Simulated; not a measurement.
Does Al3InAs4 in P-43m form from AlAs and InAs?

Plane-wave DFT with scalar-relativistic PAW potentials, cutoff 420 eV, Γ-centred meshes chosen by cell and gap, Gaussian smearing with energies taken to zero width. Every cell was relaxed (cell and atoms) in a run of its own, within the symmetry of its start. Functional: PBEsol.

The ternary relaxed to P-43m, 8 atoms in the computed cell, a = 5.770 Å; sites (symmetry × multiplicity) Al -42.m × 3, In -43m × 1, As .3m × 4.

Total energies hold large constants for each element; a whole number of eV per atom of each element is taken off below, which cancels in a balanced reaction.

```tsv
compound	lowest structure computed	structures tried	V (Å³/atom)	gap on mesh (eV)	E (eV per formula unit, common shift removed)
Al3InAs4	P-43m	1	24.01	1.31	-2.0882
AlAs	F-43m	2	22.86	1.34	-0.4421
InAs	F-43m	3	28.19	0.00	-0.8285
```

Task: Balance the reaction and work out its energy at 0 K.

Result: The balance is 3 AlAs + InAs → Al3InAs4. ΔE = 0.067 eV per formula unit, 8.3 meV/atom, and the volume changes by -0.7 %. This form of the ternary lies above these binaries, so at 0 K it is at best metastable, by at least this much: a few tens of meV per atom are within reach of entropy at synthesis temperatures (k_BT is 86 meV at 1000 K), though mixing entropy favours a disordered solid solution, not this ordered cell. Against the elements it is bound by 0.37 eV/atom, many times the size of this reaction energy: the binaries together are bound more strongly still, and stability is decided by the small difference. A lower form of a binary that wasn't tried would raise the value, and a lower form of the ternary would lower it.

Cost: 6 timed runs behind this took 0.42 to 48 s of wall time each (median 8.8 s), on 1 to 4 threads of various AMD EPYC and Intel Xeon processors (where recorded). Launch command of the longest: `dft run input.yaml --threads 1 --pin off --max-ram 2560MiB --backend cpu --events-out ev --progress --plain --runs-dir out`. Some hosts were shared with other jobs. The program was a development build.
